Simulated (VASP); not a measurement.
# NaBH4 (F-43m) in VASP: a series of runs

The runs below take NaBH4 through single point, relaxation of cell and atoms, with PBE+D3(BJ).

Program: VASP 6.6.1. These are calculated values, not measurements. Logs are shortened: lines on timing, memory, paths and dates and some standing lists are left out, and cuts for length are marked.

### Step 1. The cell of the first run

Symmetry: F-43m, No. 216, cubic system. Conventional cell: a = 5.977 Å, b = 5.977 Å, c = 5.977 Å, α = 90.00°, β = 90.00°, γ = 90.00°. Na (site symmetry -43m) has 12 H at 2.49 Å and 6 B at 2.99 Å within 3.3 Å. Within 1.6 Å of B (site symmetry -43m) lie 4 H at 1.22 Å. Within 1.6 Å of H (site symmetry 3m) lie 1 B at 1.22 Å.

### Step 2. Single point, PBE+D3(BJ)

Contents of INCAR:

```
ALGO     = Normal         # electronic algorithm
EDIFF    = 1E-6           # SCF threshold, eV
ENCUT    = 520            # plane-wave cutoff, eV
GGA      = PE             # functional
ISIF     = 2              # what is computed and relaxed
ISMEAR   = -1             # smearing method
IVDW     = 12             # dispersion correction
LASPH    = True           # aspherical terms in the spheres
LCHARG   = False          # write CHGCAR
LREAL    = False          # projectors in reciprocal space
LWAVE    = False          # write WAVECAR
NBANDS   = 16             # bands
NELM     = 100            # most SCF steps
PREC     = Accurate       # precision mode
SIGMA    = 0.05           # smearing width, eV
```

Contents of KPOINTS:

```
k-points
0
Gamma
  5 5 5
```

Contents of POSCAR:

```
NaBH4
1.0
    0.0000000000      2.9883050265      2.9883050265
    2.9883050265      0.0000000000      2.9883050265
    2.9883050265      2.9883050265      0.0000000000
Na B H
1 1 4
Direct
    0.0000000000      0.0000000000      0.0000000000
    0.5000000000      0.5000000000      0.5000000000
    0.3821609531      0.3821609531      0.8535171407
    0.3821609531      0.3821609531      0.3821609531
    0.3821609531      0.8535171407      0.3821609531
    0.8535171407      0.3821609531      0.3821609531
```

Potentials or basis: VASP PAW PBE potentials, release 64 (Na_pv, B, H).

The run is started by

```
$ cat potpaw_PBE.64/Na_pv/POTCAR potpaw_PBE.64/B/POTCAR potpaw_PBE.64/H/POTCAR > POTCAR
$ mpirun -np 1 vasp_std > vasp.out
```

OUTCAR:

```text
EDIFF = 1E-6
   ENCUT = 520
   GGA = PE
   ISIF = 2
   ISMEAR = -1
   IVDW = 12
   LASPH = True
   LREAL = False
   NELM = 100
   PREC = Accurate
 IVDW          = 12

 ion  position               nearest neighbor table
   1  0.000  0.000  0.000-
   2  0.500  0.500  0.500-   3 1.22   5 1.22   6 1.22   4 1.22
   3  0.382  0.382  0.854-   2 1.22
   4  0.382  0.382  0.382-   2 1.22
   5  0.382  0.854  0.382-   2 1.22
   6  0.854  0.382  0.382-   2 1.22

  LATTYP: Found a face centered cubic cell.
 ALAT       =     5.9766100530

  Lattice vectors:

 A1 = (   0.0000000000,   2.9883050265,   2.9883050265)
 A2 = (   2.9883050265,   0.0000000000,   2.9883050265)
 A3 = (   2.9883050265,   2.9883050265,   0.0000000000)

Analysis of symmetry for initial positions (statically):
=====================================================================
 Subroutine PRICEL returns:
 Original cell was already a primitive cell.

 Routine SETGRP: Setting up the symmetry group for a
 face centered cubic supercell.

 Subroutine GETGRP returns: Found 24 space group operations
 (whereof 24 operations were pure point group operations)
 out of a pool of 48 trial point group operations.

The static configuration has the point symmetry T_d .

Analysis of symmetry for dynamics (positions and initial velocities):
=====================================================================
 Subroutine PRICEL returns:
 Original cell was already a primitive cell.

 Routine SETGRP: Setting up the symmetry group for a
 face centered cubic supercell.

 Subroutine GETGRP returns: Found 24 space group operations
 (whereof 24 operations were pure point group operations)
 out of a pool of 48 trial point group operations.

The dynamic configuration has the point symmetry T_d .

 Subroutine INISYM returns: Found 24 space group operations
 (whereof 24 operations are pure point group operations),
 and found     1 'primitive' translations

----------------------------------------------------------------------------------------

                                     Primitive cell

  volume of cell :      53.3709

  direct lattice vectors                    reciprocal lattice vectors
     0.000000000  2.988305026  2.988305026    -0.167318930  0.167318930  0.167318930
     2.988305026  0.000000000  2.988305026     0.167318930 -0.167318930  0.167318930
     2.988305026  2.988305026  0.000000000     0.167318930  0.167318930 -0.167318930

  length of vectors
     4.226101497  4.226101497  4.226101497     0.289804888  0.289804888  0.289804888

  position of ions in fractional coordinates (direct lattice)
     0.000000000  0.000000000  0.000000000
     0.500000000  0.500000000  0.500000000
     0.382160953  0.382160953  0.853517141
     0.382160953  0.382160953  0.382160953
     0.382160953  0.853517141  0.382160953
     0.853517141  0.382160953  0.382160953

  ion indices of the primitive-cell ions
   primitive index   ion index
                 1           1
                 2           2
                 3           3
                 4           4
                 5           5
                 6           6

----------------------------------------------------------------------------------------

 KPOINTS: k-points

Automatic generation of k-mesh.
 Grid dimensions read from file:
 generate k-points for:    5    5    5

 Generating k-lattice:

  Cartesian coordinates                     Fractional coordinates (reciprocal lattice)
    -0.033463786  0.033463786  0.033463786     0.200000000  0.000000000  0.000000000
     0.033463786 -0.033463786  0.033463786     0.000000000  0.200000000  0.000000000
     0.033463786  0.033463786 -0.033463786     0.000000000  0.000000000  0.200000000

  Length of vectors
     0.057960978  0.057960978  0.057960978

  Shift w.r.t. Gamma in fractional coordinates (k-lattice)
     0.000000000  0.000000000  0.000000000

 Subroutine IBZKPT returns following result:
 ===========================================

 Found     10 irreducible k-points:

 Following reciprocal coordinates:
            Coordinates               Weight
  0.000000  0.000000  0.000000      1.000000
  0.200000  0.000000  0.000000      8.000000
  0.400000  0.000000  0.000000      8.000000
  0.200000  0.200000  0.000000      6.000000
  0.400000  0.200000  0.000000     24.000000
 -0.400000  0.200000  0.000000     24.000000
 -0.200000  0.200000  0.000000     12.000000
  0.400000  0.400000  0.000000      6.000000
 -0.400000  0.400000  0.000000     12.000000
 -0.400000  0.400000  0.200000     24.000000
   k-points           NKPTS =     10   k-points in BZ     NKDIM =     10   number of bands    NBANDS=     16
   number of dos      NEDOS =    301   number of ions     NIONS =      6
   total plane-waves  NPLWV =  32768
   dimension x,y,z NGX =    32 NGY =   32 NGZ =   32
   dimension x,y,z NGXF=    64 NGYF=   64 NGZF=   64
   ions per type =               1   1   4
   NGX,Y,Z   is equivalent  to a cutoff of  12.59, 12.59, 12.59 a.u.
   NGXF,Y,Z  is equivalent  to a cutoff of  25.18, 25.18, 25.18 a.u.
 SYSTEM =  unknown system
   PREC   = accura    normal or accurate (medium, high low for compatibility)
   ISTART =      0    job   : 0-new  1-cont  2-samecut
   ICHARG =      2    charge: 1-file 2-atom 10-const
   ISPIN  =      1    spin polarized calculation?
   LNONCOLLINEAR =      F non collinear calculations
   LSORBIT =      F    spin-orbit coupling
   LASPH  =      T    aspherical Exc in radial PAW
   ENCUT  =  520.0 eV  38.22 Ry    6.18 a.u.   7.86  7.86  7.86*2*pi/ulx,y,z
   NELM   =    100;   NELMIN=  2; NELMDL= -5     # of ELM steps
   EDIFF  = 0.1E-05   stopping-criterion for ELM
   LREAL  =      F    real-space projection
   EDIFFG = 0.1E-04   stopping-criterion for IOM
   NSW    =      0    number of steps for IOM
   IBRION =     -1    ionic relax: 0-MD 1-quasi-New 2-CG
   NFREE  =      0    steps in history (QN), initial steepest desc. (CG)
   ISIF   =      2    stress and relaxation
   ISYM   =      2    0-nonsym 1-usesym 2-fastsym
   POTIM  = 0.5000    time-step for ionic-motion
   TEBEG  =    0.0;   TEEND  =   0.0 temperature during run
   PSTRESS=    0.0 pullay stress
   NELECT =      14.0000    total number of electrons
   NUPDOWN=      -1.0000    fix difference up-down
   EMIN   =  10.00;   EMAX   =-10.00  energy-range for DOS
   EFERMI =   0.00;   METHOD = LEGACY
   ISMEAR =    -1;   SIGMA  =   0.05  broadening in eV -4-tet -1-fermi 0-gaus
   EFERMI_NEDOS =   21; number of points for ismear=-14 and -15
   IALGO  =     38    algorithm
   IMIX   =      4    mixing-type and parameters
     AMIX     =   0.40;   BMIX     =  1.00
     AMIX_MAG =   1.60;   BMIX_MAG =  1.00
  volume/ion in A,a.u.               =       8.90        60.03
  Fermi-wavevector in a.u.,A,eV,Ry     =   1.047971  1.980378 14.942505  1.098243
  Thomas-Fermi vector in A             =   2.182873
   LORBIT       =      0    0 simple, 1 ext, 2 COOP (PROOUT), +10 PAW based schemes
   GGA     = PE    functional components
   LHFCALC =     F    Hartree Fock is set to
   AEXX    =    0.0000 exact exchange contribution
   IVDW    =    12    specifies the selected vdW correction
   LEPSILON=     F    determine dielectric tensor
   LRPA    =     F    only Hartree local field effects (RPA)
 non-spin polarized calculation
  energy-cutoff  :      520.00
  volume of cell :       53.37
 maximum number of plane-waves:      1459
   NGX = 15   NGY = 15   NGZ = 15

 number of electron      14.0000008 magnetization

 Free energy of the ion-electron system (eV)
  ---------------------------------------------------
  ext. energy  EPLUGINS =         0.00000000
  ---------------------------------------------------
  free energy    TOTEN  =       -23.43991419 eV

  energy without entropy =      -23.43991419  energy(sigma->0) =      -23.43991419

 E-fermi :  -1.3457     XC(G=0):  -7.9984

 val. band max:       -2.4899073918   @ k =   0.0000   0.0000   0.0000
 cond. band min:       4.1027293181   @ k =   0.4000   0.4000   0.0000
 fundamental gap:      6.5926367099
 Fermi energy:        -1.3457121493

 k-point     1 :       0.0000    0.0000    0.0000
  band No.  band energies     occupation
      1     -23.5254      2.00000
      2     -23.5254      2.00000
      3     -23.5254      2.00000
      4      -9.5765      2.00000
      5      -2.4899      2.00000
      6      -2.4899      2.00000
[... 8 lines left out ...]
     15      12.6560      0.00000
     16      12.6560      0.00000

 k-point     2 :       0.2000    0.0000    0.0000
  band No.  band energies     occupation
      1     -23.5301      2.00000
      2     -23.5259      2.00000
      3     -23.5259      2.00000
      4      -9.2855      2.00000
      5      -3.3516      2.00000
      6      -2.5897      2.00000
[... 8 lines left out ...]
     15      12.4372      0.00000
     16      14.7642      0.00000

 k-point     3 :       0.4000    0.0000    0.0000
  band No.  band energies     occupation
      1     -23.5375      2.00000
      2     -23.5266      2.00000
      3     -23.5266      2.00000
      4      -8.6594      2.00000
      5      -4.7084      2.00000
      6      -2.7408      2.00000
[... 8 lines left out ...]
     15      13.6672      0.00000
     16      14.2295      0.00000

 k-point     4 :       0.2000    0.2000    0.0000
  band No.  band energies     occupation
      1     -23.5296      2.00000
      2     -23.5270      2.00000
      3     -23.5270      2.00000
      4      -9.1903      2.00000
      5      -3.3950      2.00000
      6      -2.7287      2.00000
[... 8 lines left out ...]
     15      13.5630      0.00000
     16      13.5630      0.00000

 k-point     5 :       0.4000    0.2000    0.0000
  band No.  band energies     occupation
      1     -23.5350      2.00000
      2     -23.5283      2.00000
      3     -23.5280      2.00000
      4      -8.6604      2.00000
      5      -4.4178      2.00000
      6      -3.0053      2.00000
[... 8 lines left out ...]
     15      13.5606      0.00000
     16      13.7897      0.00000

 k-point     6 :      -0.4000    0.2000    0.0000
  band No.  band energies     occupation
      1     -23.5368      2.00000
      2     -23.5300      2.00000
      3     -23.5274      2.00000
      4      -8.3803      2.00000
      5      -4.8641      2.00000
      6      -3.2455      2.00000
[... 8 lines left out ...]
     15      13.2500      0.00000
     16      15.1042      0.00000

 k-point     7 :      -0.2000    0.2000    0.0000
  band No.  band energies     occupation
      1     -23.5334      2.00000
      2     -23.5288      2.00000
      3     -23.5262      2.00000
      4      -8.8691      2.00000
      5      -4.0806      2.00000
      6      -3.0419      2.00000
[... 8 lines left out ...]
     15      13.4133      0.00000
     16      13.9547      0.00000

 k-point     8 :       0.4000    0.4000    0.0000
  band No.  band energies     occupation
      1     -23.5359      2.00000
      2     -23.5296      2.00000
      3     -23.5296      2.00000
      4      -8.3584      2.00000
      5      -4.7938      2.00000
      6      -3.0680      2.00000
[... 8 lines left out ...]
     15      13.2980      0.00000
     16      14.4390      0.00000

 k-point     9 :      -0.4000    0.4000    0.0000
  band No.  band energies     occupation
      1     -23.5357      2.00000
      2     -23.5319      2.00000
      3     -23.5292      2.00000
      4      -8.1586      2.00000
      5      -4.9933      2.00000
      6      -3.3913      2.00000
[... 8 lines left out ...]
     15      14.8371      0.00000
     16      15.1474      0.00000

 k-point    10 :      -0.4000    0.4000    0.2000
  band No.  band energies     occupation
      1     -23.5350      2.00000
      2     -23.5318      2.00000
      3     -23.5291      2.00000
      4      -8.2556      2.00000
      5      -4.8443      2.00000
      6      -3.3714      2.00000
[... 8 lines left out ...]
     15      13.9879      0.00000
     16      15.4177      0.00000

------------------------ aborting loop because EDIFF is reached ----------------------------------------

 Edisp (eV)   -0.55567

 E8    (eV) :    -0.1929

  FORCE on cell =-STRESS in cart. coord.  units (eV):
  Direction    XX          YY          ZZ          XY          YZ          ZX
  --------------------------------------------------------------------------------------
  -------------------------------------------------------------------------------------
  Total      -0.04491    -0.04491    -0.04491     0.00000     0.00000     0.00000
  in kB      -1.34822    -1.34822    -1.34822     0.00000     0.00000     0.00000
  external pressure =       -1.35 kB  Pullay stress =        0.00 kB

 VOLUME and BASIS-vectors are now :
 -----------------------------------------------------------------------------
  energy-cutoff  :      520.00
  volume of cell :       53.37
      direct lattice vectors                 reciprocal lattice vectors
     0.000000000  2.988305026  2.988305026    -0.167318930  0.167318930  0.167318930
     2.988305026  0.000000000  2.988305026     0.167318930 -0.167318930  0.167318930
     2.988305026  2.988305026  0.000000000     0.167318930  0.167318930 -0.167318930

 POSITION                                       TOTAL-FORCE (eV/Angst)
 -----------------------------------------------------------------------------------
      0.00000      0.00000      0.00000         0.000000      0.000000      0.000000
      2.98831      2.98831      2.98831         0.000000      0.000000      0.000000
      3.69258      3.69258      2.28403         0.009631      0.009631     -0.009631
      2.28403      2.28403      2.28403        -0.009631     -0.009631     -0.009631
      3.69258      2.28403      3.69258         0.009631     -0.009631      0.009631
      2.28403      3.69258      3.69258        -0.009631      0.009631      0.009631
 -----------------------------------------------------------------------------------
    total drift:                                0.000001      0.000001      0.000002

  FREE ENERGIE OF THE ION-ELECTRON SYSTEM (eV)
  ---------------------------------------------------
  free  energy   TOTEN  =       -23.9955801005 eV

  energy  without entropy=      -23.9955801005  energy(sigma->0) =      -23.99558010
```

Wall time 14 s (1 thread of Intel Xeon 8259CL, shared host); peak memory 0.18 GiB.

What came out:

```yaml
Free_energy: -23.9956 eV
Pressure: -0.1 GPa
Largest_force: 0.017 eV/Å
Band_gap_on_the_k_mesh: 6.59 eV (least direct gap 6.93 eV)
Dispersion_energy_per_atom: -0.093 eV
```

Forces in eV/Å, atoms in the order of the input:
```
Na   0.000  0.000  0.000
B    0.000  0.000  0.000
H    0.010  0.010 -0.010
H   -0.010 -0.010 -0.010
H    0.010 -0.010  0.010
H   -0.010  0.010  0.010
```

Caveat: an odd mesh through Γ misses points on the zone boundary, where band edges can lie.

### Step 3. Relaxation of cell and atoms, PBE+D3(BJ)

This run uses another cell than the first one, of 9.17 Å³/atom.

Contents of INCAR:

```
SYSTEM = NaBH4
PREC     = Accurate       ! precision mode
ENCUT    = 600            ! plane-wave cutoff, eV
EDIFF    = 1E-6           ! SCF threshold, eV
ISMEAR   = -1             ! smearing method
SIGMA    = 0.05           ! smearing width, eV
LREAL    = .False.        ! projectors in reciprocal space
LASPH    = .True.         ! aspherical terms in the spheres
NELM     = 60             ! most SCF steps
ALGO     = Normal         ! electronic algorithm
ISIF     = 3              ! what is computed and relaxed
LWAVE    = .False.        ! write WAVECAR
LCHARG   = .False.        ! write CHGCAR
GGA      = PE             ! functional
IVDW     = 12             ! dispersion correction
IBRION   = 2              ! ionic algorithm
NSW      = 100            ! ionic steps
EDIFFG   = -0.015         ! ionic threshold
```

Contents of KPOINTS:

```
regular mesh
0
Gamma
  5 5 5
  0 0 0
```

Contents of POSCAR:

```
NaBH4
1.0
    0.0000000000      3.0191287800      3.0191287800
    3.0191287800      0.0000000000      3.0191287800
    3.0191287800      3.0191287800      0.0000000000
Na B H
1 1 4
Direct
    0.0000000000      0.0000000000      0.0000000000
    0.5000000000      0.5000000000      0.5000000000
    0.3836702900      0.3836702900      0.8489891300
    0.3836702900      0.3836702900      0.3836702900
    0.3836702900      0.8489891300      0.3836702900
    0.8489891300      0.3836702900      0.3836702900
```

Potentials or basis: VASP PAW PBE potentials, release 64 (Na_pv, B, H).

The run is started by

```
$ cat potpaw_PBE.64/Na_pv/POTCAR potpaw_PBE.64/B/POTCAR potpaw_PBE.64/H/POTCAR > POTCAR
$ mpirun -np 1 vasp_std > vasp.out
```

It took 56 s on 1 thread of Intel Xeon 8259CL, shared host; peak memory 0.21 GiB.

It converged, with:

```
Free energy                           : -24.0002 eV
Relaxed volume                        : 8.86 Å³/atom
Relaxed cell                          : a = 4.220 Å, b = 4.220 Å, c = 4.220 Å, α = 60.00°, β = 60.00°, γ = 60.00°
Space group after relaxing (to 0.1 Å) : F-43m (No. 216)
Energy gained by relaxing             : 0.9 meV/atom
Ionic steps                           : 5
Pressure after relaxing               : 0.0 GPa
Band gap on the k mesh                : 6.58 eV (least direct gap 6.95 eV)
Dispersion energy per atom            : -0.093 eV
```

Forces in eV/Å, atoms in the order of the input:
```
Na   0.000  0.000  0.000
B    0.000  0.000  0.000
H   -0.001 -0.001  0.001
H    0.001  0.001  0.001
H   -0.001  0.001 -0.001
H    0.001 -0.001 -0.001
```

The path:
| step | energy change (eV) | largest force (eV/Å) | pressure (GPa) | volume (Å³) |
| --- | --- | --- | --- | --- |
| 1 | 0.0000 | 0.1190 | -0.24 | 55.04 |
| 2 | -0.0018 | 0.0121 | -0.64 | 54.93 |
| 3 | -0.0019 | 0.0243 | -0.76 | 54.89 |
| 4 | -0.0035 | 0.0193 | -0.59 | 54.45 |
| 5 | -0.0055 | 0.0025 | 0.02 | 53.14 |

Final structure:
```
CELL_PARAMETERS angstrom
0.00000 2.98398 2.98398
2.98398 0.00000 2.98398
2.98398 2.98398 0.00000
ATOMIC_POSITIONS crystal
Na 0.00000 0.00000 0.00000
B 0.50000 0.50000 0.50000
H 0.38196 0.38196 0.85412
H 0.38196 0.38196 0.38196
H 0.38196 0.85412 0.38196
H 0.85412 0.38196 0.38196
```

Levels at points of the mesh, in eV from the valence-band top:
```
           k point  band 4  band 5  band 6  band 7  band 8  band 9  band 10  band 11
(0.00, 0.00, 0.00)   -7.11    0.00    0.00    0.00    6.95    9.15     9.15     9.15
```

Caveat: an odd mesh through Γ misses points on the zone boundary, where band edges can lie.
